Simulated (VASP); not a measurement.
# KNbO3 (Pm-3m) in VASP: a series of runs, part 2 of 3

VASP 6.6.1.

## 3. Elastic constants, LDA

The input, POSCAR:

```
KNbO3
1.0
    4.0291827800      0.0000000000      0.0000000000
    0.0000000000      4.0291827800      0.0000000000
    0.0000000000      0.0000000000      4.0291827800
Nb K O
1 1 3
Direct
    0.5000000000      0.5000000000      0.5000000000
    0.0000000000      0.0000000000      0.0000000000
    0.5000000000      0.5000000000      0.0000000000
    0.5000000000      0.0000000000      0.5000000000
    0.0000000000      0.5000000000      0.5000000000
```

The input, INCAR.step1:

```
ALGO     = Normal         # electronic algorithm
EDIFF    = 1E-8           # SCF threshold, eV
EDIFFG   = -0.002         # ionic threshold
ENCUT    = 600            # plane-wave cutoff, eV
GGA      = CA             # functional
IBRION   = 2              # ionic algorithm
ISIF     = 3              # what is computed and relaxed
ISMEAR   = 0              # smearing method
LASPH    = T              # aspherical terms in the spheres
LCHARG   = F              # write CHGCAR
LREAL    = F              # projectors in reciprocal space
LWAVE    = F              # write WAVECAR
NELM     = 100            # most SCF steps
NSW      = 40             # ionic steps
PREC     = Accurate       # precision mode
SIGMA    = 0.02           # smearing width, eV
```

The input, INCAR.step2:

```
ALGO     = Normal         # electronic algorithm
EDIFF    = 1E-8           # SCF threshold, eV
ENCUT    = 600            # plane-wave cutoff, eV
GGA      = CA             # functional
IBRION   = 6              # ionic algorithm
ISIF     = 3              # what is computed and relaxed
ISMEAR   = 0              # smearing method
LASPH    = T              # aspherical terms in the spheres
LCHARG   = F              # write CHGCAR
LREAL    = F              # projectors in reciprocal space
LWAVE    = F              # write WAVECAR
NELM     = 100            # most SCF steps
NFREE    = 2            
NSW      = 1              # ionic steps
POTIM    = 0.015          # step
PREC     = Accurate       # precision mode
SIGMA    = 0.02           # smearing width, eV
```

The input, KPOINTS:

```
k-points
0
Gamma
  5 5 5
```

Potentials or basis: VASP PAW LDA potentials, release 64 (Nb_sv, K_sv, O).

Run with:

```sh
$ cat potpaw_LDA.64/Nb_sv/POTCAR potpaw_LDA.64/K_sv/POTCAR potpaw_LDA.64/O/POTCAR > POTCAR
$ cp INCAR.step1 INCAR
$ mpirun -np 1 vasp_std > vasp.out
$ cp CONTCAR POSCAR
$ cp INCAR.step2 INCAR
$ mpirun -np 1 vasp_std > vasp.out
```

OUTCAR:

```text
EDIFF = 1E-8
   ENCUT = 600
   GGA = CA
   IBRION = 6
   ISIF = 3
   ISMEAR = 0
   LASPH = T
   LREAL = F
   NELM = 100
   NFREE = 2
   NSW = 1
   POTIM = 0.015
   PREC = Accurate

 ion  position               nearest neighbor table
   1  0.500  0.500  0.500-   3 1.98   4 1.98   5 1.98   3 1.98   4 1.98   5 1.98   2 3.42   2 3.42
                             2 3.42   2 3.42   2 3.42   2 3.42   2 3.42   2 3.42
[... 1063 lines left out ...]
      1.977147  1.977147  1.977147    -0.249778    0.167156    0.510229
      0.000000  0.000000  0.000000     0.012247   -0.008196   -0.025018
      1.977147  1.977147  0.000000     0.195327   -0.130716   -0.403781
      1.977147  0.000000  1.977147     0.195327   -0.132282   -0.399001
      0.000000  1.977147  1.977147     0.197667   -0.130716   -0.399001

--------------------------------------------------------------------------------------------------------

 ELASTIC MODULI CONTR FROM IONIC RELAXATION (kBar)
 Direction    XX          YY          ZZ          XY          YZ          ZX
 --------------------------------------------------------------------------------
 XX           0.0000      0.0000      0.0000      0.0000      0.0000      0.0000
 YY           0.0000      0.0000      0.0000      0.0000      0.0000      0.0000
 ZZ           0.0000      0.0000      0.0000      0.0000      0.0000      0.0000
 XY           0.0000      0.0000      0.0000      0.0000      0.0000      0.0000
 YZ           0.0000      0.0000      0.0000      0.0000      0.0000      0.0000
 ZX           0.0000      0.0000      0.0000      0.0000      0.0000      0.0000
 --------------------------------------------------------------------------------

 TOTAL ELASTIC MODULI (kBar)
 Direction    XX          YY          ZZ          XY          YZ          ZX
 --------------------------------------------------------------------------------
 XX        4532.6503    806.2712    806.2712      0.0000     -0.0000      0.0000
 YY         806.2712   4532.6503    806.2712      0.0000     -0.0000      0.0000
 ZZ         806.2712    806.2712   4532.6503      0.0000     -0.0000     -0.0000
 XY           0.0000      0.0000      0.0000    960.5016      0.0000      0.0000
 YZ          -0.0000     -0.0000     -0.0000      0.0000    960.5016      0.0000
 ZX           0.0000      0.0000     -0.0000      0.0000      0.0000    960.5016
 --------------------------------------------------------------------------------
```

OUTCAR.step1:

```text
EDIFF = 1E-8
   EDIFFG = -0.002
   ENCUT = 600
   GGA = CA
   IBRION = 2
   ISIF = 3
   ISMEAR = 0
   LASPH = T
   LREAL = F
   NELM = 100
   NSW = 40
   PREC = Accurate

 ion  position               nearest neighbor table
[... 394 lines left out ...]
 Fermi energy:         3.4118582932

 k-point     1 :       0.0000    0.0000    0.0000
  band No.  band energies     occupation
      1     -51.0909      2.00000
      2     -27.3837      2.00000
      3     -27.3837      2.00000
      4     -27.3837      2.00000
      5     -23.5395      2.00000
      6     -13.6753      2.00000
[... 291 lines left out ...]
  FREE ENERGIE OF THE ION-ELECTRON SYSTEM (eV)
  ---------------------------------------------------
  free  energy   TOTEN  =       -42.8719568654 eV

  energy  without entropy=      -42.8719568654  energy(sigma->0) =      -42.87195687

 reached required accuracy - stopping structural energy minimisation
```

It took 3.8 min on 1 thread of Intel Xeon 6975P-C (Granite Rapids), shared host; peak memory 0.25 GiB.

Results:

```
Relaxed volume                                          : 12.37 Å³/atom
Relaxed cell                                            : a = 3.954 Å, b = 3.954 Å, c = 3.954 Å, α = 90.00°, β = 90.00°, γ = 90.00°
Space group after relaxing (to 0.05 Å)                  : Pm-3m (No. 221)
Elastic constants C11, C12, C44                         : 453, 81, 96 GPa
Voigt bulk modulus                                      : 205 GPa
Highest phonon frequency at Γ, LO-TO splitting left out : 512 cm⁻¹
Most unstable mode                                      : 176i cm⁻¹
```

Step by step:
| step | energy change (eV) | largest force (eV/Å) | pressure (GPa) | volume (Å³) |
| --- | --- | --- | --- | --- |
| 1 | 0.0000 | 0.0000 | -10.16 | 65.41 |
| 2 | 0.0639 | 0.0000 | 15.75 | 57.87 |
| 3 | -0.1195 | 0.0000 | -0.17 | 61.88 |
| 4 | -0.1195 | 0.0000 | 0.06 | 61.81 |
| 5 | -0.1195 | 0.0000 | -0.06 | 61.85 |
| 6 | -0.1195 | 0.0000 | 0.00 | 61.83 |

Final structure:
```
Nb K O
1.0
     3.95429    0.00000    0.00000
     0.00000    3.95429    0.00000
     0.00000    0.00000    3.95429
Nb K O
1 1 3
Cartesian
  1.9771 1.9771 1.9771
  0.0000 0.0000 3.9543
  1.9771 1.9771 3.9543
  1.9771 0.0000 1.9771
  0.0000 1.9771 1.9771
```

Phonon frequencies in cm⁻¹ (negative: imaginary):
| q point | frequencies |
| --- | --- |
| (0.000, 0.000, 0.000) | -176 -176 -176 1 1 1 186 186 186 223 223 223 512 512 512 |

Elastic tensor in Voigt notation (GPa, in the Cartesian axes of the cell as first typed):
```
453  81  81   0   0   0
 81 453  81   0   0   0
 81  81 453   0   0   0
  0   0   0  96   0   0
  0   0   0   0  96   0
  0   0   0   0   0  96
```

Clamped-ion elastic tensor (GPa):
```
453  81  81   0   0   0
 81 453  81   0   0   0
 81  81 453   0   0   0
  0   0   0  96   0   0
  0   0   0   0  96   0
  0   0   0   0   0  96
```

Caveat: some modes are imaginary.

## 4. Band structure, PBE

POSCAR is that of step 3.

The input, INCAR.step1:

```
SYSTEM = KNbO3
ALGO     = Fast           ! electronic algorithm
EDIFF    = 1E-7           ! SCF threshold, eV
ENCUT    = 900            ! plane-wave cutoff, eV
GGA      = PE             ! functional
ISIF     = 2              ! what is computed and relaxed
ISMEAR   = -1             ! smearing method
LASPH    = .True.         ! aspherical terms in the spheres
LCHARG   = .True.         ! write CHGCAR
LMAXMIX  = 4              ! l up to which the mixer works
LREAL    = .False.        ! projectors in reciprocal space
LWAVE    = .False.        ! write WAVECAR
NBANDS   = 28             ! bands
NELM     = 60             ! most SCF steps
PREC     = Accurate       ! precision mode
SIGMA    = 0.05           ! smearing width, eV
```

The input, KPOINTS.step1:

```
k-points
0
Gamma
  5 5 5
  0 0 0
```

The input, INCAR.step2:

```
SYSTEM = KNbO3
ALGO     = Fast           ! electronic algorithm
EDIFF    = 1E-7           ! SCF threshold, eV
ENCUT    = 900            ! plane-wave cutoff, eV
GGA      = PE             ! functional
ICHARG   = 11             ! starting density
ISIF     = 2              ! what is computed and relaxed
ISMEAR   = 0              ! smearing method
LASPH    = .True.         ! aspherical terms in the spheres
LCHARG   = .False.        ! write CHGCAR
LMAXMIX  = 4              ! l up to which the mixer works
LREAL    = .False.        ! projectors in reciprocal space
LWAVE    = .False.        ! write WAVECAR
NBANDS   = 28             ! bands
NELM     = 60             ! most SCF steps
PREC     = Accurate       ! precision mode
SIGMA    = 0.05           ! smearing width, eV
```

The input, KPOINTS.step2:

```
path GXMGRX,MR
15
line-mode
reciprocal
 0.0000000000  0.0000000000  0.0000000000  G
 0.0000000000  0.5000000000  0.0000000000  X

 0.0000000000  0.5000000000  0.0000000000  X
 0.5000000000  0.5000000000  0.0000000000  M

 0.5000000000  0.5000000000  0.0000000000  M
 0.0000000000  0.0000000000  0.0000000000  G

 0.0000000000  0.0000000000  0.0000000000  G
 0.5000000000  0.5000000000  0.5000000000  R

 0.5000000000  0.5000000000  0.5000000000  R
 0.0000000000  0.5000000000  0.0000000000  X

 0.5000000000  0.5000000000  0.0000000000  M
 0.5000000000  0.5000000000  0.5000000000  R
```

Potentials or basis: VASP PAW PBE potentials, release 64 (Nb_sv, K_sv, O).

Run with:

```sh
$ cat potpaw_PBE.64/Nb_sv/POTCAR potpaw_PBE.64/K_sv/POTCAR potpaw_PBE.64/O/POTCAR > POTCAR
$ cp INCAR.step1 INCAR
$ cp KPOINTS.step1 KPOINTS
$ mpirun -np 1 vasp_std > vasp.out
$ cp INCAR.step2 INCAR
$ cp KPOINTS.step2 KPOINTS
$ mpirun -np 1 vasp_std > vasp.out
```

OUTCAR:

```text
SYSTEM = KNbO3
   EDIFF = 1E-7
   ENCUT = 900
   GGA = PE
   ICHARG = 11
   ISIF = 2
   ISMEAR = 0
   LASPH = .True.
   LREAL = .False.
   NELM = 60
   PREC = Accurate

 ion  position               nearest neighbor table
   1  0.500  0.500  0.500-   3 2.01   4 2.01   5 2.01   3 2.01   4 2.01   5 2.01
   2  0.000  0.000  0.000-   3 2.85   4 2.85   5 2.85   4 2.85   5 2.85   3 2.85   5 2.85   5 2.85
                             3 2.85   4 2.85   4 2.85   3 2.85
   3  0.500  0.500  0.000-   1 2.01   1 2.01   2 2.85   2 2.85   2 2.85   2 2.85
   4  0.500  0.000  0.500-   1 2.01   1 2.01   2 2.85   2 2.85   2 2.85   2 2.85
   5  0.000  0.500  0.500-   1 2.01   1 2.01   2 2.85   2 2.85   2 2.85   2 2.85

  LATTYP: Found a simple cubic cell.
 ALAT       =     4.0291827800

  Lattice vectors:

 A1 = (   4.0291827800,   0.0000000000,   0.0000000000)
 A2 = (   0.0000000000,   4.0291827800,   0.0000000000)
 A3 = (   0.0000000000,   0.0000000000,   4.0291827800)

Analysis of symmetry for initial positions (statically):
=====================================================================
 Subroutine PRICEL returns:
 Original cell was already a primitive cell.

 Routine SETGRP: Setting up the symmetry group for a
 simple cubic supercell.

 Subroutine GETGRP returns: Found 48 space group operations
 (whereof 48 operations were pure point group operations)
 out of a pool of 48 trial point group operations.

The static configuration has the point symmetry O_h .

Analysis of symmetry for dynamics (positions and initial velocities):
=====================================================================
 Subroutine PRICEL returns:
 Original cell was already a primitive cell.

 Routine SETGRP: Setting up the symmetry group for a
[... 119 lines left out ...]
   IALGO  =     68    algorithm
   IMIX   =      4    mixing-type and parameters
     AMIX     =   0.40;   BMIX     =  1.00
     AMIX_MAG =   1.60;   BMIX_MAG =  1.00
  volume/ion in A,a.u.               =      13.08        88.28
  Fermi-wavevector in a.u.,A,eV,Ry     =   1.389562  2.625891 26.271244  1.930882
  Thomas-Fermi vector in A             =   2.513581
   LORBIT       =      0    0 simple, 1 ext, 2 COOP (PROOUT), +10 PAW based schemes
   GGA     = PE    functional components
   LHFCALC =     F    Hartree Fock is set to
   AEXX    =    0.0000 exact exchange contribution
   IVDW    =     0    specifies the selected vdW correction
   LEPSILON=     F    determine dielectric tensor
   LRPA    =     F    only Hartree local field effects (RPA)
 non-spin polarized calculation
 RMM-DIIS sequential band-by-band and
 Gauss-broadening in eV      SIGMA  =   0.05
  energy-cutoff  :      900.00
  volume of cell :       65.41
 maximum number of plane-waves:      4034
 NGX is ok and might be reduce to    40

 number of electron      40.0000010 magnetization

 Free energy of the ion-electron system (eV)
  ---------------------------------------------------
  ext. energy  EPLUGINS =         0.00000000
  ---------------------------------------------------
  free energy    TOTEN  =       -37.66423119 eV

  energy without entropy =      -37.66423119  energy(sigma->0) =      -37.66423119

 E-fermi :   3.5453     XC(G=0): -10.6848

 val. band max:        3.1396412476   @ k =   0.5000   0.5000   0.5000
 cond. band min:       4.6425248931   @ k =   0.0000   0.0000   0.0000
 fundamental gap:      1.5028836455
 Fermi energy:         3.5452986019

 k-point     1 :       0.0000    0.0000    0.0000
  band No.  band energies     occupation
      1     -51.9035      2.00000
      2     -27.9351      2.00000
      3     -27.9351      2.00000
      4     -27.9351      2.00000
      5     -24.2091      2.00000
      6     -13.9827      2.00000
[... 733 lines left out ...]
     27      13.3215      0.00000
     28      13.3998      0.00000

 [... further k-points ...]

------------------------ aborting loop because EDIFF is reached ----------------------------------------

  FORCE on cell =-STRESS in cart. coord.  units (eV):
  Direction    XX          YY          ZZ          XY          YZ          ZX
  --------------------------------------------------------------------------------------
  -------------------------------------------------------------------------------------
  Total        4.1186960      4.1186960      4.1186960      0.0000000     -0.0000000      0.0000000
  in kB      100.8833299    100.8833299    100.8833299      0.0000000     -0.0000000      0.0000000
  external PRESSURE =     100.8833299 kB  Pullay stress =       0.0000000 kB

 VOLUME and BASIS-vectors are now :
 -----------------------------------------------------------------------------
  energy-cutoff  :      900.00
  volume of cell :       65.41
      direct lattice vectors                 reciprocal lattice vectors
     4.029182780  0.000000000  0.000000000     0.248189287  0.000000000  0.000000000
     0.000000000  4.029182780  0.000000000     0.000000000  0.248189287  0.000000000
     0.000000000  0.000000000  4.029182780     0.000000000  0.000000000  0.248189287

 POSITION                                       TOTAL-FORCE (eV/Angst)
 -----------------------------------------------------------------------------------
      2.01459      2.01459      2.01459         0.000000      0.000000      0.000000
      0.00000      0.00000      0.00000         0.000000      0.000000      0.000000
      2.01459      2.01459      0.00000         0.000000      0.000000      0.000000
      2.01459      0.00000      2.01459         0.000000      0.000000      0.000000
      0.00000      2.01459      2.01459         0.000000      0.000000      0.000000
 -----------------------------------------------------------------------------------
    total drift:                                0.000000      0.000000     -0.000000

  FREE ENERGIE OF THE ION-ELECTRON SYSTEM (eV)
  ---------------------------------------------------
  free  energy   TOTEN  =       -37.6642311897 eV

  energy  without entropy=      -37.6642311897  energy(sigma->0) =      -37.66423119
```

OSZICAR.step1:

```text
N       E                     dE             d eps       ncg     rms          rms(c)
DAV:   1     0.539419744856E+03    0.53942E+03   -0.29432E+04   560   0.220E+03
DAV:   2     0.111254456955E+01   -0.53831E+03   -0.51965E+03   608   0.572E+02
DAV:   3    -0.465700804469E+02   -0.47683E+02   -0.47202E+02   904   0.154E+02
[... 35 lines left out ...]
RMM:  39    -0.388455177042E+02   -0.21094E-06   -0.23009E-06   552   0.421E-03    0.173E-02
RMM:  40    -0.388455178315E+02   -0.12727E-06   -0.16327E-06   560   0.412E-03    0.166E-02
RMM:  41    -0.388455179259E+02   -0.94458E-07   -0.11453E-06   540   0.365E-03    0.164E-02
RMM:  42    -0.388455180272E+02   -0.10132E-06   -0.93838E-07   538   0.320E-03    0.161E-02
RMM:  43    -0.388455180852E+02   -0.57975E-07   -0.64341E-07   532   0.279E-03
   1 F= -.38845518E+02 E0= -.38845518E+02  d E =-.355341E-07
```

Run time: 24 min. Hardware: 1 thread of Intel Xeon Platinum 8259CL at 2.50GHz (Skylake/Cascade Lake), shared host; peak memory 0.49 GiB.

What came out:

| Quantity | Value |
| --- | --- |
| Band gap on the k mesh | 1.61 eV, indirect (least direct gap 2.16 eV) |
| Band gap along the path | 1.50 eV, indirect (least direct gap 2.16 eV) |

Levels at the corners of the path, in eV from the valence-band top:
| point | band 18 | band 19 | band 20 | band 21 | band 22 | band 23 |
| --- | --- | --- | --- | --- | --- | --- |
| Γ | -0.66 | -0.66 | -0.66 | 1.50 | 1.50 | 1.50 |
| X | -1.45 | -0.85 | -0.85 | 1.61 | 4.04 | 4.04 |
| X | -1.45 | -0.85 | -0.85 | 1.61 | 4.04 | 4.04 |
| M | -1.39 | -1.39 | -0.04 | 4.07 | 4.07 | 5.08 |
| M | -1.39 | -1.39 | -0.04 | 4.07 | 4.07 | 5.08 |
| Γ | -0.66 | -0.66 | -0.66 | 1.50 | 1.50 | 1.50 |
| Γ | -0.66 | -0.66 | -0.66 | 1.50 | 1.50 | 1.50 |
| R | 0.00 | 0.00 | 0.00 | 5.19 | 5.19 | 5.19 |
| R | 0.00 | 0.00 | 0.00 | 5.19 | 5.19 | 5.19 |
| X | -1.45 | -0.85 | -0.85 | 1.61 | 4.04 | 4.04 |
| M | -1.39 | -1.39 | -0.04 | 4.07 | 4.07 | 5.08 |
| R | 0.00 | 0.00 | 0.00 | 5.19 | 5.19 | 5.19 |

Caveat: the log is that of the step along the path at fixed density, whose energy, stress, charges and moments have no meaning; the mesh misses the band edges, which the band path finds closer together. PBE gaps usually lie below the measured ones, often by a third to a half.

(Part 2 of 3 ends here.)
